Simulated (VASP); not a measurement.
Runs of VASP 6.6.1 on PbAu2. The structure is cubic, space group Fd-3m (No. 227). The conventional cell has a = 7.927 Å, b = 7.927 Å, c = 7.927 Å, α = 90.00°, β = 90.00°, γ = 90.00°. Around Pb (site symmetry -43m) lie 12 Au at 3.29 Å and 4 Pb at 3.43 Å. Au (site symmetry -3m) has 6 Au at 2.80 Å as nearest neighbours. 

```csv
task,potentials or basis,cell,cutoff (eV),smearing,gap on the mesh (eV),pressure (GPa),relaxed volume (Å³/atom)
band structure,"VASP PAW PBE potentials, release 64 (Pb, Au)",as given,500,fermi-dirac 0.05 eV,-,(a),-
relaxation of cell and atoms,"VASP PAW PBE potentials, release 64 (Pb_d_GW, Au_GW)",relaxed,630,fermi-dirac 0.05 eV,none,0.0,22.22
relaxation of cell and atoms,"VASP PAW PBE potentials, release 64 (Pb_d_GW, Au_sv_GW)",relaxed,680,fermi-dirac 0.05 eV,none,0.1,22.21
relaxation of cell and atoms,"VASP PAW PBE potentials, release 64 (Pb_d, Au)",relaxed,600,fermi-dirac 0.05 eV,none,0.0,22.23
single point,"VASP PAW PBE potentials, release 64 (Pb_d, Au)",as given,520,gaussian 0.015 eV,none,7.1,-
relaxation of cell and atoms,"VASP PAW PBE potentials, release 64 (Pb, Au)",relaxed,580,fermi-dirac 0.05 eV,none,0.0,(b)
```

Alike in all rows: level PBE; no spin polarisation; k mesh 6 × 6 × 6.

Problem. Estimate the missing entries.

Solution. (a) 6.7; (b) 22.15.

Caveats: spin-orbit coupling is left out, which moves the levels of the heavy elements (some runs).

A k mesh can miss the band edges, and the runs leave out spin-orbit coupling on Au, Pb.

A gap of «none» marks a metal or a gap under the smearing width.

The runs don't all hold the same shells in valence.

Wall time of the runs with 6 atoms in the input: PBE single point, 83 s; PBE band structure, 7 min; PBE cell relaxation (4 runs), 4.7 to 29 min each. They ran on one MPI rank of Intel Xeon Platinum 8259CL (Skylake/Cascade Lake). Launch command: `mpirun -np 1 vasp_std > vasp.out`. This isn't a like-for-like benchmark. The hosts were shared with other jobs.
